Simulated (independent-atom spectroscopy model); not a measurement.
## Ca₂NCl: microprobe k-ratios

Material: Ca₂NCl, density 2.825 g/cm³ (from a DFT-relaxed cell). k-ratios are calculated against notional pure-element standards by Monte Carlo with 8000 tracks; absorption is included, secondary fluorescence is not, and H to Be give no line. Absorption of lines under 1 keV comes from tables that are poor there, so their k-ratios are uncertain by tens of per cent; lines near an edge of the matrix are ill-defined too.

Input settings:

```yaml
task: "epma"
elements: ["Ca", "N", "Cl"]
counts: [2, 1, 1]
density: 2.825   # g/cm^3
beam_energy: 15.0   # keV
take_off_angle: 40   # deg
```

Beam 15 keV at normal incidence, take-off angle 40°.

```
 line  mass share (%)  k-ratio  k / mass fraction  escaping fraction  mean depth (nm)
Ca Kα            61.8    0.582               0.94               0.92              540
 N Kα            10.8  0.00980               0.09               0.05              670
Cl Kα            27.4    0.256               0.94               0.92              580
```

Run: 0.66 s of CPU time on 1 thread of Intel(R) Xeon(R) Processor @ 2.60GHz (shared host), peak memory 0.87 GiB. The time includes the standards where they had not yet been cached.
